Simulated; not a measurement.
The system is BiSe.

```
Bi Se
1.0
     0.00000    2.99500    2.99500
     2.99500    0.00000    2.99500
     2.99500    2.99500    0.00000
Bi Se
1 1
Direct
  0.00000 0.00000 0.00000
  0.50000 0.50000 0.50000
```

Measurements of this composition are mostly on another form, of space group No. 164.

```yaml
Program: an electronic-structure code
Task: relaxation of cell and atoms
Functional: BLYP
Dispersion: D3(BJ)
Potentials_or_basis: built-in PAW
Cutoff: "420 eV (not typed: the program's choice for these potentials)"
k_mesh: 8 × 8 × 8
Occupations: fermi-dirac, width 0.05 eV
Spin: no spin polarisation
```

At the start: volume 26.87 Å³/atom.

Problem. Where does the relaxation end?

Solution. It ends after 5 steps and the volume is 28.49 Å³/atom (+6.1 %); space group Fm-3m (No. 225, to 0.05 Å).

Step by step:
```tsv
step	energy change (eV)	largest force (eV/Å)	volume (Å³)
1	0.0000	0.0000	53.73
2	-0.0126	0.0000	59.92
3	-0.0379	0.0000	57.30
4	-0.0383	0.0000	56.99
5	-0.0389	0.0000	56.99
```

Final structure:
```yaml
crystal:
  lattice:
    - [0.00000, 3.05437, 3.05437]
    - [3.05437, 0.00000, 3.05437]
    - [3.05437, 3.05437, 0.00000]
  atoms:
    - { symbol: Bi, position: [0.00000, 0.00000, 0.00000] }
    - { symbol: Se, position: [0.50000, 0.50000, 0.50000] }
```

Caveat: the plane-wave basis is chosen anew once the cell has moved, so the energies of steps on either side of that aren't comparable; pairwise dispersion overbinds metals, which lowers pressure and volume; the PAW data sets come from PBE, with cores solved anew for the run's functional, which leaves a small shift of forces and pressure.

The BLYP+D3(BJ) cell relaxation behind this (2 atoms in its input) took 3.8 s (wall time) on 2 threads of Intel Xeon 6975P-C (Granite Rapids), with a peak memory of 0.4 GiB. Launch command: `dft run input.yaml --threads 2 --pin off --max-ram 5632MiB --backend cpu --events-out ev --progress --plain --runs-dir out`. The host was shared, and the program was a development build.
